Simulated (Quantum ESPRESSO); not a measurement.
CdTe, 4 atoms in the cell. It takes space group P6_3mc (No. 186, hexagonal). Conventional cell: a = 4.633 Å, b = 4.633 Å, c = 7.602 Å, α = 90.00°, β = 90.00°, γ = 120.00°. Te (site symmetry 3m) has 4 Cd at 2.84 to 2.85 Å as nearest neighbours. Around Cd (site symmetry 3m) lie 4 Te at 2.84 to 2.85 Å. Measurements of this composition are mostly on another form, of space group No. 216.

| Quantity | Value |
| --- | --- |
| Program | Quantum ESPRESSO 7.5 |
| Task | dielectric tensor |
| Functional | PBEsol |
| Potentials or basis | GBRV 1.5 PBEsol |
| Cutoff | 612 eV |
| Density cutoff | 4898 eV |
| k mesh | 4 × 4 × 2, shifted |
| Occupations | fermi-dirac, width 0.05 eV |
| Spin | no spin polarisation |
| Mixing beta | 0.5 |
| Most SCF iterations | 120 |
| SCF threshold | 8e-10 Ry |

Potentials or basis: GBRV 1.5 PBEsol.

Run with:

```bash
$ OMP_NUM_THREADS=1 pw.x -in pw.in > pw.out
$ OMP_NUM_THREADS=1 pw.x -in gamma.in > gamma.out
$ OMP_NUM_THREADS=1 pw.x -in scf2.in > scf2.out
$ OMP_NUM_THREADS=1 ph.x -in ph.in > ph.out
```

Hardware: 1 thread of Intel(R) Xeon(R) Platinum 8488C (Sapphire Rapids), with other jobs on the host.

How long does it take, and how much memory?

Wall time 3.2 min on 1 thread of Intel(R) Xeon(R) Platinum 8488C (Sapphire Rapids) (shared host), peak memory 0.44 GiB. Counts: scf iterations 15, k pools 1, bands 26, k points 4, g dense 110061.
